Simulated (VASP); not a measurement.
# InAs (P6_3mc) in VASP: further runs, part 3 of 3

VASP 6.6.1. The steps go on from the part before.

### Step 4. Phonons, LDA

The input, POSCAR:

```
InAs
1.0
    4.3113997005      0.0000000000      0.0000000000
   -2.1556998503      3.7337816665      0.0000000000
    0.0000000000      0.0000000000      7.0887855800
In As
2 2
Direct
    0.3333333333      0.6666666667      0.0005881400
    0.6666666667      0.3333333333      0.5005881400
    0.3333333333      0.6666666667      0.3749118600
    0.6666666667      0.3333333333      0.8749118600
```

The input, INCAR.step1:

```
SYSTEM = InAs
PREC     = Accurate       ! precision mode
ENCUT    = 600            ! plane-wave cutoff, eV
EDIFF    = 1E-8           ! SCF threshold, eV
ISMEAR   = -1             ! smearing method
SIGMA    = 0.05           ! smearing width, eV
LREAL    = .False.        ! projectors in reciprocal space
LASPH    = .True.         ! aspherical terms in the spheres
NELM     = 80             ! most SCF steps
ALGO     = Fast           ! electronic algorithm
ISIF     = 3              ! what is computed and relaxed
LWAVE    = .False.        ! write WAVECAR
LCHARG   = .False.        ! write CHGCAR
GGA      = CA             ! functional
IBRION   = 2              ! ionic algorithm
NSW      = 40             ! ionic steps
EDIFFG   = -0.002         ! ionic threshold
```

The input, INCAR.step2:

```
SYSTEM = InAs
PREC     = Accurate       ! precision mode
ENCUT    = 600            ! plane-wave cutoff, eV
EDIFF    = 1E-8           ! SCF threshold, eV
ISMEAR   = -1             ! smearing method
SIGMA    = 0.05           ! smearing width, eV
LREAL    = .False.        ! projectors in reciprocal space
LASPH    = .True.         ! aspherical terms in the spheres
NELM     = 80             ! most SCF steps
ALGO     = Fast           ! electronic algorithm
ISIF     = 2              ! what is computed and relaxed
LWAVE    = .False.        ! write WAVECAR
LCHARG   = .False.        ! write CHGCAR
GGA      = CA             ! functional
IBRION   = 6              ! ionic algorithm
NFREE    = 2            
POTIM    = 0.015          ! step
NSW      = 1              ! ionic steps
```

The input, KPOINTS:

```
regular mesh
0
Gamma
  5 5 3
  0 0 0
```

Potentials or basis: VASP PAW LDA potentials, release 64 (In_d, As).

The run is started by

```console
> cat potpaw_LDA.64/In_d/POTCAR potpaw_LDA.64/As/POTCAR > POTCAR
> cp INCAR.step1 INCAR
> mpirun -np 1 vasp_std > vasp.out
> cp CONTCAR POSCAR
> cp INCAR.step2 INCAR
> mpirun -np 1 vasp_std > vasp.out
```

OUTCAR:

```text
SYSTEM = InAs
   PREC = Accurate
   ENCUT = 600
   EDIFF = 1E-8
   ISMEAR = -1
   LREAL = .False.
   LASPH = .True.
   NELM = 80
   ISIF = 2
   GGA = CA
   IBRION = 6
   NFREE = 2
   POTIM = 0.015
   NSW = 1

 ion  position               nearest neighbor table
   1  0.333  0.667  0.001-   4 2.61   4 2.61   4 2.61   3 2.62
   2  0.667  0.333  0.501-   3 2.61   3 2.61   3 2.61   4 2.62
   3  0.333  0.667  0.375-   2 2.61   2 2.61   2 2.61   1 2.62
   4  0.667  0.333  0.875-   1 2.61   1 2.61   1 2.61   2 2.62

  LATTYP: Found a hexagonal cell.
 ALAT       =     4.2603577043
 C/A-ratio  =     1.6423333081

  Lattice vectors:

 A1 = (   4.2603577043,   0.0000000000,   0.0000000000)
 A2 = (  -2.1301788522,   3.6895780012,   0.0000000000)
 A3 = (   0.0000000000,   0.0000000000,   6.9969273623)

Analysis of symmetry for initial positions (statically):
[... 493 lines left out ...]
      3      -9.9732      2.00000
      4      -9.9732      2.00000
      5      -9.9476      2.00000
      6      -9.9476      2.00000
[... 320 lines left out ...]
  FREE ENERGIE OF THE ION-ELECTRON SYSTEM (eV)
  ---------------------------------------------------
  free  energy   TOTEN  =       -17.9670427951 eV

  energy  without entropy=      -17.9648392773  energy(sigma->0) =      -17.96594104

 INTERNAL STRAIN TENSORS FROM DISPLACED ATOMS
 ============================================

 INTERNAL STRAIN TENSOR FOR ION    1 for displacements in x,y,z  (eV/Angst):
          X           Y           Z          XY          YZ          ZX
  --------------------------------------------------------------------------------
  x     0.00000    -0.00000     0.00000    -6.64440     0.00000    -5.04280
  y    -6.64440     6.64440     0.00000    -0.00000    -5.04280     0.00000
  z    -4.77930    -4.77930     9.05708     0.00000     0.00000    -0.00000

 INTERNAL STRAIN TENSOR FOR ION    4 for displacements in x,y,z  (eV/Angst):
          X           Y           Z          XY          YZ          ZX
  --------------------------------------------------------------------------------
  x    -0.00000     0.00000    -0.00000     7.73355    -0.00000     5.12821
  y     7.73355    -7.73355    -0.00000     0.00000     5.12821    -0.00000
  z     4.81270     4.81270    -9.02151    -0.00000     0.00000     0.00000

 Eigenvectors and eigenvalues of the dynamical matrix
 ----------------------------------------------------

   1 f  =    6.437246 THz    40.446411 2PiTHz  214.723421 cm-1    26.622299 meV
             X         Y         Z           dx          dy          dz
     -0.000000  2.459719  0.004882    -0.319369    0.309189    0.000000
      2.130179  1.229859  3.503346    -0.319369    0.309189    0.000000
     -0.000000  2.459719  2.622464     0.395094   -0.382500   -0.000000
      2.130179  1.229859  6.120928     0.395094   -0.382500   -0.000000
[... 71 lines left out ...]
  12 f/i=    0.005734 THz     0.036028 2PiTHz    0.191269 cm-1     0.023714 meV
             X         Y         Z           dx          dy          dz
     -0.000000  2.459719  0.004882    -0.000000    0.000000   -0.549663
      2.130179  1.229859  3.503346    -0.000000    0.000000   -0.549663
     -0.000000  2.459719  2.622464    -0.000000    0.000000   -0.444827
      2.130179  1.229859  6.120928    -0.000000    0.000000   -0.444827

 ELASTIC MODULI CONTR FROM IONIC RELAXATION (kBar)
 Direction    XX          YY          ZZ          XY          YZ          ZX
 --------------------------------------------------------------------------------
 XX        -314.3334    136.7289    167.3714      0.0000      0.0000      0.0000
 YY         136.7289   -314.3334    167.3714      0.0000     -0.0000     -0.0000
 ZZ         167.3714    167.3714   -315.4560     -0.0000     -0.0000      0.0000
 XY           0.0000      0.0000     -0.0000   -225.5311      0.0000      0.0000
 YZ           0.0000     -0.0000     -0.0000      0.0000    -98.0059      0.0000
 ZX           0.0000     -0.0000      0.0000     -0.0000      0.0000    -98.0059
 --------------------------------------------------------------------------------
```

OUTCAR.step1:

```text
SYSTEM = InAs
   PREC = Accurate
   ENCUT = 600
   EDIFF = 1E-8
   ISMEAR = -1
   LREAL = .False.
   LASPH = .True.
   NELM = 80
   ISIF = 3
   GGA = CA
   IBRION = 2
   NSW = 40
   EDIFFG = -0.002

[... 648 lines left out ...]
 fundamental gap:      0.5754693039
 Fermi energy:         4.4643343493

 k-point     1 :       0.0000    0.0000    0.0000
  band No.  band energies     occupation
      1     -10.1098      2.00000
      2      -9.9790      2.00000
      3      -9.9719      2.00000
      4      -9.9719      2.00000
      5      -9.9511      2.00000
      6      -9.9511      2.00000
[... 270 lines left out ...]
  FREE ENERGIE OF THE ION-ELECTRON SYSTEM (eV)
  ---------------------------------------------------
  free  energy   TOTEN  =       -17.9682890949 eV

  energy  without entropy=      -17.9659886254  energy(sigma->0) =      -17.96713886

 reached required accuracy - stopping structural energy minimisation
```

Wall time 13 min (1 thread of Intel Xeon Platinum 8375C at 2.90GHz (Ice Lake), shared host); peak memory 0.34 GiB.

What came out:

```
Relaxed volume                                          : 27.50 Å³/atom
Relaxed cell                                            : a = 4.260 Å, b = 4.260 Å, c = 6.997 Å, α = 90.00°, β = 90.00°, γ = 120.00°
Space group after relaxing (to 0.05 Å)                  : P6_3mc (No. 186)
Highest phonon frequency at Γ, LO-TO splitting left out : 215 cm⁻¹
```

Step by step:
| step | energy change (eV) | largest force (eV/Å) | pressure (GPa) | volume (Å³) |
| --- | --- | --- | --- | --- |
| 1 | 0.0000 | 0.0141 | -2.02 | 114.11 |
| 2 | -0.0220 | 0.0002 | 0.98 | 108.26 |
| 3 | -0.0271 | 0.0056 | 0.00 | 109.98 |
| 4 | -0.0271 | 0.0053 | 0.06 | 109.90 |
| 5 | -0.0271 | 0.0017 | -0.04 | 110.05 |
| 6 | -0.0271 | 0.0037 | 0.02 | 109.98 |
| 7 | -0.0271 | 0.0028 | -0.02 | 110.00 |
| 8 | -0.0271 | 0.0035 | -0.01 | 109.99 |
| 9 | -0.0271 | 0.0035 | -0.01 | 109.99 |
| 10 | -0.0271 | 0.0037 | 0.00 | 109.98 |
| 11 | -0.0271 | 0.0033 | 0.00 | 109.99 |
| 12 | -0.0271 | 0.0019 | 0.00 | 109.98 |

Final structure:
```
In As
1.0
     4.26036    0.00000    0.00000
    -2.13018    3.68958    0.00000
     0.00000    0.00000    6.99693
In As
2 2
Direct
  0.33333 0.66667 0.00070
  0.66667 0.33333 0.50070
  0.33333 0.66667 0.37480
  0.66667 0.33333 0.87480
```

Phonon frequencies in cm⁻¹ (negative: imaginary):
```
              q point                              frequencies
(0.000, 0.000, 0.000)  0 0 0 38 38 148 206 208 208 213 215 215
```

### Step 5. Elastic constants, LDA

POSCAR is that of step 4.

The input, INCAR.step1:

```
SYSTEM = InAs
PREC = Accurate
ENCUT = 600
EDIFF = 1E-8
ISMEAR = -1
SIGMA = 0.05
LREAL = .FALSE.
LASPH = .TRUE.
NELM = 100
ALGO = Normal
ISIF = 3
LWAVE = .FALSE.
LCHARG = .FALSE.
IBRION = 2
NSW = 40
EDIFFG = -0.002
```

The input, INCAR.step2:

```
SYSTEM = InAs
PREC = Accurate
ENCUT = 600
EDIFF = 1E-8
ISMEAR = -1
SIGMA = 0.05
LREAL = .FALSE.
LASPH = .TRUE.
NELM = 100
ALGO = Normal
ISIF = 3
LWAVE = .FALSE.
LCHARG = .FALSE.
IBRION = 6
NFREE = 2
POTIM = 0.015
NSW = 1
```

The input, KPOINTS:

```
Automatic mesh
0
G
  5 5 3
  0 0 0
```

The run is started by

```console
> cat potpaw_LDA.64/In_d/POTCAR potpaw_LDA.64/As/POTCAR > POTCAR
> cp INCAR.step1 INCAR
> mpirun -np 1 vasp_std > vasp.out
> cp CONTCAR POSCAR
> cp INCAR.step2 INCAR
> mpirun -np 1 vasp_std > vasp.out
```

Run time: 17 min. Hardware: 1 thread of Intel Xeon Platinum 8375C at 2.90GHz (Ice Lake), shared host; peak memory 0.34 GiB.

Results (log left out):

| Item | Value |
| --- | --- |
| Relaxed volume | 27.50 Å³/atom |
| Relaxed cell | a = 4.260 Å, b = 4.260 Å, c = 6.997 Å, α = 90.00°, β = 90.00°, γ = 120.00° |
| Space group after relaxing (to 0.05 Å) | P6_3mc (No. 186) |
| Voigt bulk modulus | 60 GPa |
| Highest phonon frequency at Γ, LO-TO splitting left out | 215 cm⁻¹ |

The path:
```
step  energy change (eV)  largest force (eV/Å)  pressure (GPa)  volume (Å³)
   1              0.0000                0.0141           -2.02       114.11
   2             -0.0220                0.0002            0.97       108.27
   3             -0.0271                0.0055            0.00       109.98
   4             -0.0271                0.0053            0.04       109.89
   5             -0.0271                0.0021           -0.01       110.01
   6             -0.0271                0.0027           -0.01       109.99
   7             -0.0271                0.0028            0.00       109.98
   8             -0.0271                0.0026            0.00       109.99
   9             -0.0271                0.0018            0.00       109.98
```

Final structure:
```cif
data_structure
_symmetry_space_group_name_H-M 'P 1'
_symmetry_Int_Tables_number 1
_cell_length_a 4.2603
_cell_length_b 4.2603
_cell_length_c 6.9971
_cell_angle_alpha 90.000
_cell_angle_beta 90.000
_cell_angle_gamma 120.000
_cell_volume 109.98
loop_
_atom_site_label
_atom_site_type_symbol
_atom_site_fract_x
_atom_site_fract_y
_atom_site_fract_z
_atom_site_occupancy
In1 In 0.33333 0.66667 0.00070 1
In2 In 0.66667 0.33333 0.50070 1
As1 As 0.33333 0.66667 0.37480 1
As2 As 0.66667 0.33333 0.87480 1
```

Phonon frequencies in cm⁻¹ (negative: imaginary):
```tsv
q point	frequencies
(0.000, 0.000, 0.000)	0 0 0 38 38 148 206 208 208 213 215 215
```

Elastic tensor in Voigt notation (GPa, in the Cartesian axes of the cell as first typed):
```
 96  47  34   0   0   0
 47  96  34   0   0   0
 34  34 116   0   0   0
  0   0   0  20   0   0
  0   0   0   0  20   0
  0   0   0   0   0  25
```

Clamped-ion elastic tensor (GPa):
```
128  34  18   0   0   0
 34 128  18   0   0   0
 18  18 147   0   0   0
  0   0   0  30   0   0
  0   0   0   0  30   0
  0   0   0   0   0  47
```

### Step 6. Phonons, PBE

POSCAR is that of step 5.

The input, INCAR.step1:

```
SYSTEM = InAs
ALGO = Fast
EDIFF = 1E-8
EDIFFG = -0.002
ENCUT = 600
GGA = PE
IBRION = 2
ISIF = 3
ISMEAR = -1
LASPH = .TRUE.
LCHARG = .FALSE.
LREAL = .FALSE.
LWAVE = .FALSE.
NELM = 80
NSW = 40
PREC = Accurate
SIGMA = 0.05
```

The input, INCAR.step2:

```
SYSTEM = InAs
ALGO = Fast
EDIFF = 1E-8
ENCUT = 600
GGA = PE
IBRION = 6
ISIF = 2
ISMEAR = -1
LASPH = .TRUE.
LCHARG = .FALSE.
LREAL = .FALSE.
LWAVE = .FALSE.
NELM = 80
NFREE = 2
NSW = 1
POTIM = 0.015
PREC = Accurate
SIGMA = 0.05
```

The input, KPOINTS:

```
k-points
0
G
  5 5 3
  0 0 0
```

Potentials or basis: VASP PAW PBE potentials, release 64 (In_d, As).

The run is started by

```console
> cat potpaw_PBE.64/In_d/POTCAR potpaw_PBE.64/As/POTCAR > POTCAR
> cp INCAR.step1 INCAR
> mpirun -np 1 vasp_std > vasp.out
> cp CONTCAR POSCAR
> cp INCAR.step2 INCAR
> mpirun -np 1 vasp_std > vasp.out
```

OUTCAR:

```text
SYSTEM = InAs
   EDIFF = 1E-8
   ENCUT = 600
   GGA = PE
   IBRION = 6
   ISIF = 2
   ISMEAR = -1
   LASPH = .TRUE.
   LREAL = .FALSE.
   NELM = 80
   NFREE = 2
   NSW = 1
   POTIM = 0.015
   PREC = Accurate

 ion  position               nearest neighbor table
   1  0.333  0.667  0.001-   4 2.68   4 2.68   4 2.68   3 2.69
   2  0.667  0.333  0.501-   3 2.68   3 2.68   3 2.68   4 2.69
   3  0.333  0.667  0.375-   2 2.68   2 2.68   2 2.68   1 2.69
   4  0.667  0.333  0.875-   1 2.68   1 2.68   1 2.68   2 2.69

  LATTYP: Found a hexagonal cell.
 ALAT       =     4.3729925806
 C/A-ratio  =     1.6411324618

  Lattice vectors:

 A1 = (   4.3729925806,  -0.0000000000,   0.0000000000)
 A2 = (  -2.1864962903,   3.7871226653,   0.0000000000)
 A3 = (   0.0000000000,   0.0000000000,   7.1766600790)

Analysis of symmetry for initial positions (statically):
=====================================================================
 Subroutine PRICEL returns:
 Original cell was already a primitive cell.

 Routine SETGRP: Setting up the symmetry group for a
 hexagonal supercell.

 Subroutine GETGRP returns: Found 12 space group operations
 (whereof  6 operations were pure point group operations)
 out of a pool of 24 trial point group operations.

The static configuration has the point symmetry C_3v.
 The point group associated with its full space group is C_6v.

Analysis of symmetry for dynamics (positions and initial velocities):
=====================================================================
 Subroutine PRICEL returns:
 Original cell was already a primitive cell.

 Routine SETGRP: Setting up the symmetry group for a
 hexagonal supercell.
[... 154 lines left out ...]
  Total        0.0234651      0.0234651      0.0221080     -0.0000000      0.0000000      0.0000000
  in kB        0.3163170      0.3163170      0.2980226     -0.0000000      0.0000000      0.0000000
  external PRESSURE =       0.3102189 kB  Pullay stress =       0.0000000 kB
[... 291 lines left out ...]
--------------------------------------- Ionic step        9  -------------------------------------------

 number of electron      36.0000005 magnetization

 Free energy of the ion-electron system (eV)
  ---------------------------------------------------
  ext. energy  EPLUGINS =         0.00000000
  ---------------------------------------------------
  free energy    TOTEN  =       -15.35720025 eV

  energy without entropy =      -15.35486087  energy(sigma->0) =      -15.35603056

 E-fermi :   3.8801     XC(G=0):  -8.7679

 val. band max:        3.8712866609   @ k =   0.0000   0.0000   0.0000
 cond. band min:       4.4641446553   @ k =   0.0000   0.0000   0.0000
 fundamental gap:      0.5928579944
 Fermi energy:         3.8801387009

 k-point     1 :       0.0000    0.0000    0.0000
  band No.  band energies     occupation
      1     -10.5510      2.00000
      2     -10.4587      2.00000
      3     -10.4542      2.00000
      4     -10.4542      2.00000
      5     -10.4351      2.00000
      6     -10.4351      2.00000
[... 320 lines left out ...]
  FREE ENERGIE OF THE ION-ELECTRON SYSTEM (eV)
  ---------------------------------------------------
  free  energy   TOTEN  =       -15.3572002486 eV

  energy  without entropy=      -15.3548608671  energy(sigma->0) =      -15.35603056

 INTERNAL STRAIN TENSORS FROM DISPLACED ATOMS
 ============================================

 INTERNAL STRAIN TENSOR FOR ION    1 for displacements in x,y,z  (eV/Angst):
          X           Y           Z          XY          YZ          ZX
  --------------------------------------------------------------------------------
  x     0.00000    -0.00000    -0.00000    -5.32117     0.00000    -4.14630
  y    -5.32117     5.32117    -0.00000    -0.00000    -4.14630     0.00000
  z    -3.73644    -3.73644     7.39206     0.00000     0.00000     0.00000

 INTERNAL STRAIN TENSOR FOR ION    4 for displacements in x,y,z  (eV/Angst):
          X           Y           Z          XY          YZ          ZX
  --------------------------------------------------------------------------------
  x    -0.00000     0.00000     0.00000     6.41680    -0.00000     4.14139
  y     6.41680    -6.41680     0.00000     0.00000     4.14139    -0.00000
  z     3.87624     3.87624    -7.26889    -0.00000     0.00000     0.00000

 Eigenvectors and eigenvalues of the dynamical matrix
 ----------------------------------------------------

   1 f  =    5.963128 THz    37.467438 2PiTHz  198.908540 cm-1    24.661505 meV
             X         Y         Z           dx          dy          dz
     -0.000000  2.524748  0.004226     0.319417   -0.309236    0.000000
      2.186496  1.262374  3.592556     0.319417   -0.309236    0.000000
     -0.000000  2.524748  2.690610    -0.395055    0.382463   -0.000000
      2.186496  1.262374  6.278940    -0.395055    0.382463   -0.000000
[... 71 lines left out ...]
  12 f/i=    0.002714 THz     0.017050 2PiTHz    0.090514 cm-1     0.011222 meV
             X         Y         Z           dx          dy          dz
     -0.000000  2.524748  0.004226    -0.345161   -0.428030   -0.000000
      2.186496  1.262374  3.592556    -0.345161   -0.428030   -0.000000
     -0.000000  2.524748  2.690610    -0.279076   -0.346079   -0.000000
      2.186496  1.262374  6.278940    -0.279076   -0.346079   -0.000000

 ELASTIC MODULI CONTR FROM IONIC RELAXATION (kBar)
 Direction    XX          YY          ZZ          XY          YZ          ZX
 --------------------------------------------------------------------------------
 XX        -227.5720    106.0553    117.0128      0.0000     -0.0000     -0.0000
 YY         106.0553   -227.5720    117.0128      0.0000      0.0000      0.0000
 ZZ         117.0128    117.0128   -225.3517     -0.0000      0.0000     -0.0000
 XY           0.0000      0.0000     -0.0000   -166.8137      0.0000      0.0000
 YZ           0.0000     -0.0000      0.0000      0.0000    -70.1685      0.0000
 ZX           0.0000     -0.0000     -0.0000      0.0000      0.0000    -70.1684
 --------------------------------------------------------------------------------
```

Run time: 17 min. Hardware: 1 thread of Intel Xeon Platinum 8375C at 2.90GHz (Ice Lake), shared host; peak memory 0.41 GiB.

Results:

```yaml
Relaxed_volume: 29.71 Å³/atom
Relaxed_cell: a = 4.373 Å, b = 4.373 Å, c = 7.177 Å, α = 90.00°, β = 90.00°, γ = 120.00°
Space_group_after_relaxing_to_0.05_Å: P6_3mc (No. 186)
Highest_phonon_frequency_at_Γ_LO-TO_splitting_left_out: 199 cm⁻¹
```

Step by step:
| step | energy change (eV) | largest force (eV/Å) | pressure (GPa) | volume (Å³) |
| --- | --- | --- | --- | --- |
| 1 | 0.0000 | 0.0228 | 2.16 | 114.11 |
| 2 | -0.0269 | 0.0147 | -0.68 | 120.59 |
| 3 | -0.0307 | 0.0058 | 0.01 | 118.83 |
| 4 | -0.0307 | 0.0063 | -0.03 | 118.93 |
| 5 | -0.0308 | 0.0035 | 0.04 | 118.83 |
| 6 | -0.0308 | 0.0042 | 0.00 | 118.84 |
| 7 | -0.0308 | 0.0037 | 0.01 | 118.84 |
| 8 | -0.0308 | 0.0038 | 0.01 | 118.84 |
| 9 | -0.0308 | 0.0036 | 0.01 | 118.83 |
| 10 | -0.0308 | 0.0036 | 0.01 | 118.83 |
| 11 | -0.0308 | 0.0023 | 0.00 | 118.84 |
| 12 | -0.0308 | 0.0003 | 0.00 | 118.85 |

Final structure:
```xyz
4
Lattice="4.3730 0.0000 0.0000 -2.1865 3.7871 0.0000 0.0000 0.0000 7.1767" Properties=species:S:1:pos:R:3 pbc="T T T"
In    0.0000    2.5247    0.0042
In    2.1865    1.2624    3.5926
As    0.0000    2.5247    2.6906
As    2.1865    1.2624    6.2789
```

Phonon frequencies in cm⁻¹ (negative: imaginary):
```csv
q point,frequencies
"(0.000, 0.000, 0.000)",0 0 0 39 39 140 190 191 191 196 199 199
```

### Step 7. Overview

```csv
task,level,potentials or basis,cell,k mesh,cutoff (eV),ions in elastic constants,gap on the mesh (eV),pressure (GPa)
band structure,r2SCAN,"VASP PAW PBE potentials, release 64 (In_d, As)",as given,7 × 7 × 4,520,-,0.13,-0.1
band structure,rSCAN,"VASP PAW PBE potentials, release 64 (In_d, As)",as given,7 × 7 × 4,520,-,0.09,-0.1
phonons,LDA,"VASP PAW LDA potentials, release 64 (In_d, As)",relaxed,5 × 5 × 3,600,-,-,-
elastic constants,LDA,"VASP PAW LDA potentials, release 64 (In_d, As)",relaxed,5 × 5 × 3,600,relaxed,-,-
phonons,PBE,"VASP PAW PBE potentials, release 64 (In_d, As)",relaxed,5 × 5 × 3,600,-,-,-
```

Alike in all rows: no spin polarisation; smearing fermi-dirac 0.05 eV.

Caveats: the PAW data sets were made with another functional, which shifts forces and pressure a little (some runs); spin-orbit coupling is left out, which moves the levels of the heavy elements (some runs).

Absolute energies hang on the potentials; compare differences alone.
